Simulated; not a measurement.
**CuS: a ladder of calculations**

Cell of run 1: a Materials Project structure (computed, not necessarily an observed phase), atoms as given.

Space group Cmcm (No. 63); a = 3.7541, b = 6.5511, c = 16.2929 Å.

```csv
site,Wyckoff,site symmetry,x,y,z
Cu1,8f,m..,0.5000,0.8380,0.1066
Cu4,4c,m2m,0.5000,0.8640,0.7500
S7,8f,m..,0.5000,0.5042,0.0642
S8,4c,m2m,0.5000,0.8048,0.2500
```

One atom of each set is listed; the run and its k-mesh use a cell of 12 atoms with edges of 3.78, 3.78, 16.29 Å.

Relaxed positions (PBE, cell held):

Cu1 (0.5000, 0.8413, 0.1083)
Cu4 (0.5000, 0.8937, 0.7500)
S7 (0.5000, 0.5067, 0.0648)
S8 (0.5000, 0.7756, 0.2500)

All runs are DFT with the program (plane waves and PAW, scalar-relativistic unless spin–orbit coupling is named, Γ-centred meshes, Fermi–Dirac smearing where given) in this cell. Start moments of run 1 as typed (μB): 1 on each Cu, none on the rest.

Run 1: PBE, parallel start moments, atoms as given; 420 eV, 14×14×3 k-points, smearing 0.05 eV.
Run 2: PBE, parallel start moments, atoms relaxed; 420 eV, 14×14×3 k-points, smearing 0.05 eV.
Run 3: r2SCAN, parallel start moments, at the relaxed atoms; 500 eV, 14×14×3 k-points, smearing 0.05 eV.
Run 4: LDA, parallel start moments, at the relaxed atoms; 420 eV, 14×14×3 k-points, smearing 0.05 eV.

Q: What does each run give, and what moves the gradients most?

A: 

```json
{"run": "1", "Cu4 V_zz (η)": "4.48 (0.08)", "S7 V_zz (η)": "19.25 (0.02)", "S8 V_zz (η)": "1.15 (0.31)"}
{"run": "2", "Cu4 V_zz (η)": "4.41 (0.18)", "S7 V_zz (η)": "19.39 (0.04)", "S8 V_zz (η)": "-1.01 (0.96)"}
{"run": "3", "Cu4 V_zz (η)": "5.59 (0.12)", "S7 V_zz (η)": "20.1 (0.04)", "S8 V_zz (η)": "-0.76 (0.63)"}
{"run": "4", "Cu4 V_zz (η)": "4.30 (0.19)", "S7 V_zz (η)": "19.03 (0.04)", "S8 V_zz (η)": "1.03 (1.00)"}
```

V_zz in 10²¹ V/m²; 3 of the 4 sets of like atoms are followed. Against run 1, the gradient tensors on these sites move by at most 0.65 in run 2 (S7), 1.11 in run 3 (Cu4), 0.68 in run 4 (S7). Taken one at a time, the functional (between the two that differ most) moves the tensors on these sites by up to 1.29 (largest principal value of the change, on Cu4), the positions of the atoms (as given or relaxed) by 0.65 (S7). Without a gap such differences can lie within the error of the k-mesh, so this order isn't firm. On some sites the largest principal value moves to another axis from run to run, and the sign of V_zz can flip with it.

In run 3 the program didn't check the stability of the electronic state in full, so a lower one may lie near. In runs 1, 2, 3, 4 there is no gap above 0.1 eV, so the gradients can move by 10 % or more with the k-mesh. In runs 1, 2, 3, 4 the start moments die out. The cell isn't the equilibrium one in run 4 (calculated pressure -6 GPa), and the entry's cell may itself be off.

Time and hardware: 4 timed runs behind this (inputs of 12 atoms) took 58 s to 4 min of wall time each, on 4 threads of Intel Xeon 6975P-C (Granite Rapids). Launch command: `dft run input.yaml --threads 4 --pin off --max-ram 8192MiB --backend cpu --events-out ev --progress --plain --runs-dir out`. The hosts were shared, and the program was a development build.
